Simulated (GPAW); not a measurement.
Runs of GPAW 26.7.0 on ZnS. It takes space group F-43m (No. 216, cubic). The conventional cell has a = 5.404 Å, b = 5.404 Å, c = 5.404 Å, α = 90.00°, β = 90.00°, γ = 90.00°. Zn (site symmetry -43m) has 4 S at 2.34 Å as nearest neighbours. S (site symmetry -43m) has 4 Zn at 2.34 Å as nearest neighbours. 

```tsv
task	level	potentials or basis	cell	k mesh	cutoff (eV)	smearing	response ecut	maxiter	response k mesh	response bands	kernels	gap on the mesh (eV)	pressure (GPa)	relaxed volume (Å³/atom)
dielectric tensor	LDA	the program's PAW data sets (release 1.2.1) made for this functional, pw	as given	7 × 7 × 7	450	fermi-dirac 0.001 eV	80 eV	150	21 × 21 × 21	29	["RPA", "LR0.1", "LR0.2"]	1.86	-	-
relaxation of cell and atoms	PBEsol+D3	PAW data sets generated in the run's folder for this functional, pw	relaxed	9 × 9 × 9	600	fermi-dirac 0.05 eV	-	150	-	-	-	2.20	0.0	18.71
relaxation of cell and atoms	PBEsol+D3(BJ)+ATM	PAW data sets generated in the run's folder for this functional, pw	relaxed	9 × 9 × 9	600	fermi-dirac 0.05 eV	-	150	-	-	-	2.18	0.0	18.77
relaxation of cell and atoms	PBEsol+D4	PAW data sets generated in the run's folder for this functional, pw	relaxed	9 × 9 × 9	600	fermi-dirac 0.05 eV	-	150	-	-	-	2.17	0.2	18.83
relaxation of cell and atoms	PBEsol+D3(BJ)	PAW data sets generated in the run's folder for this functional, pw	relaxed	9 × 9 × 9	600	fermi-dirac 0.05 eV	-	150	-	-	-	2.20	0.0	(a)
single point	LDA	the program's PAW data sets (release 1.2.1) made for this functional, pw	as given	7 × 7 × 7	450	fermi-dirac 0.05 eV	-	120	-	-	-	1.86	-5.4	-
relaxation of cell and atoms	PBEsol	PAW data sets generated in the run's folder for this functional, pw	relaxed	9 × 9 × 9	600	fermi-dirac 0.05 eV	-	150	-	-	-	2.09	0.1	19.19
electron localisation function	AM05	PAW data sets generated in the run's folder for this functional, pw	as given	6 × 6 × 6	510	fermi-dirac 0.01 eV	-	150	-	-	-	2.09	(b)	-
```

Alike in all rows: no spin polarisation.

Problem. Fill in the values left out.

Solution. (a) 18.69; (b) -1.4.

Caveats: the real-space grid changes only in steps as the cell moves (some runs); the cutoff is short for stress and forces, so pressures can be off by a GPa or more (some runs); the long-wavelength limit can be off by several per cent where d states take part (some runs); an odd mesh through Γ misses points on the zone boundary, where band edges often lie (some runs).

Timing: 8 timed runs behind this (inputs of 2 atoms) took 5.1 s to 3.5 min of wall time each (median 90 s), on one thread of various AMD EPYC, Arm Neoverse and Intel Xeon processors. Among them: LDA single point, 5.1 s; PBEsol cell relaxation, 68 s; PBEsol+D3(BJ) cell relaxation, 85 s; PBEsol+D3 cell relaxation, 98 s; PBEsol+D4 cell relaxation, 2.6 min. This isn't a like-for-like benchmark. The hosts were shared with other jobs.
